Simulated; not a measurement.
## InTe under changes of volume

One of the cells (29.259 Å³/atom); the others are scaled copies at fixed shape and fractional positions:

```
Te In
1.0
     3.88236    0.00000    0.00000
     0.00000    3.88236    0.00000
     0.00000    0.00000    3.88236
Te In
1 1
Direct
  0.50000 0.50000 0.50000
  0.00000 0.00000 0.00000
```

The cell comes from a database or a generator and needn't be the stable form of this composition.

| Quantity | Value |
| --- | --- |
| Program | unnamed code |
| Functional | HSE06 |
| Potentials or basis | built-in PAW |
| Cutoff | 420 eV (not typed: the program's choice for these potentials) |
| k mesh | 4 × 4 × 4 |
| Occupations | fermi-dirac, width 0.05 eV |
| Spin | no spin polarisation |

```csv
volume (Å³/atom),energy over the lowest point (meV/atom),pressure (GPa)
27.503,3.05,1.5
28.088,0.00,0.5
28.674,0.28,-0.3
29.259,2.35,-0.8
29.844,5.91,-1.3
30.429,?,?
31.014,19.92,-2.6
```

**Question.** What does the run at 30.429 Å³/atom give?

**Answer.** Energy over the lowest point 11.70 meV/atom; pressure -2.0 GPa.

Worked out: A Birch-Murnaghan fit of order 3 (a polynomial in V^(-2/3)) to the other rows has its minimum at 28.43 Å³/atom with B0 = V·E''(V) = 31 GPa (rough, since the energies scatter). It gives 12.14 meV/atom at 30.429 Å³/atom, against the run's 11.70, and -dE/dV = -1.9 GPa, against -2.0.

Energies are extrapolated to zero smearing.

Caveats: all runs use coarse meshes; the PAW data sets come from PBE, with cores solved anew for the run's functional, which leaves a small shift of forces and pressure; the thresholds are loose for stress.

Cost: 7 timed runs behind this (HSE06 single point; inputs of 2 atoms) took 8 to 11 s of wall time each (median 9.9 s), on one NVIDIA H100 GPU, with 2 threads of AMD EPYC 7R13 (Zen 3). The hosts were shared with other jobs. The program was a development build.
